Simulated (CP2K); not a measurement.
Rh:

```
Rh
1.0
     2.68397    0.00000    0.00000
     1.34198    2.32438    0.00000
     1.34198    0.77479    2.19145
Rh
1
Direct
  0.00000 0.00000 0.00000
```

Program: CP2K 2026.2. Alike in all runs: task band structure; potentials or basis POTENTIAL_UZH Rh GTH-PBE-q17; TZVP-MOLOPT-PBE-GTH basis; no spin polarisation; cell as given; k mesh 12 × 12 × 12; smearing fermi-dirac 0.05 eV.

Task: Order these runs on this cell by their pressure, lowest first.
A. level PW91
B. level vdW-DF2; cutoff of the non-local correlation (Ry) 300
C. level PBEsol
D. level LDA
E. level M06-L

Result: D (-7.0 GPa), C (-1.2 GPa), E (5.3 GPa), A (10.4 GPa), B (33.1 GPa).

Caveats: the potentials were made for another functional, which shifts forces and pressure; the basis of atomic orbitals isn't converged, which shifts pressures, moduli and gaps; the pressure on the cell as given is tens of GPa (some runs).

Runs at the PBE level aren't shown here.

Timing: 5 timed runs behind this took 2.3 to 4.9 min of wall time each (median 2.3 min), on one thread of Arm Neoverse V2. Of these: PW91 band structure, 2.3 min; M06-L band structure, 4.9 min. This isn't a like-for-like benchmark. The hosts were shared, so the times are rough.
